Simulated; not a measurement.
A crystal relaxed with r2SCAN+rVV10 in a plane-wave code has space group P-3m1 (No. 164) and a = 2.525 Å, c = 4.620 Å.

```tsv
atom	site	x	y	z
Xx	2d	0.3333	0.6667	0.7889
C	2d	0.3333	0.6667	0.5497
```

r2SCAN gives a direct gap of 3.91 eV at A. With HSE06 the gap is 4.82 eV and direct, at A. Meshes: r2SCAN 12×12×6, HSE06 9×9×4. r2SCAN's ε∞ is 3.5 along x and y, 3.2 along z.

Question: Which element is Xx?
A. Cs
B. H
C. Na
D. F

Answer: B. Xx is H: CH (P-3m1) from a database of computed structures. H has 1 C at 1.10 Å; C has 1 H at 1.10 Å and 3 C at 1.53 Å.

Calculated for a static, non-magnetic cell.

The meshes of the hybrids are coarse, so their gaps aren't converged to the digits shown.

Cost: 8 timed runs behind this (inputs of 4 atoms) needed 1.9 to 68 s of wall time each (median 15 s), on 2 threads of Arm Neoverse N1. The hosts were shared, and the program was a development build.
